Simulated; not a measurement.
The calculation used DFT PBE, scalar-relativistic, plane waves, PAW. All cells share a 420 eV cutoff and Γ-centred k meshes spaced at most about 0.3 Å⁻¹ (about 0.25 or finer for metals, 2π included). No spin polarisation.

These are static total energies at zero pressure.

Problem. Order these relaxed structures of BaAl4 by energy, lowest first, with the energy over the lowest of them.
A.

```xyz
5
Lattice="-3.4655 3.4655 2.4569 3.4655 -3.4655 2.4569 3.4655 3.4655 -2.4569" Properties=species:S:1:pos:R:3 pbc="T T T"
Ba    0.0000    0.0000    0.0000
Al    1.2913    3.4655    0.0000
Al    0.0000    2.1743    2.4569
Al    2.1743    0.0000    2.4569
Al    3.4655    1.2913    0.0000
```

B.

```xyz
5
Lattice="-2.2847 2.2847 5.6649 2.2847 -2.2847 5.6649 2.2847 2.2847 -5.6649" Properties=species:S:1:pos:R:3 pbc="T T T"
Ba    0.0000    0.0000    0.0000
Al    2.2847    0.0000    2.8325
Al    0.0000    2.2847    2.8325
Al    0.0000    0.0000    4.3168
Al    0.0000    0.0000    7.0130
```

Solution. B (0 meV/atom), A (258 meV/atom). Forms: B I4/mmm; A I4/mmm. Counting all near atoms (those within 1.25 times the shortest distance at each site; a plus sign parts nearer from farther groups; a slash parts the counts of unlike sites): B has Ba 16+2, Al 5/4+4; A has Ba 8+8, Al 1+6. Origin: A, invented; B, reached from a Materials Project cell.

Cells relaxed within their symmetry can be saddle points. Some candidate types were left out of the draw beforehand, so a known form may be missing.
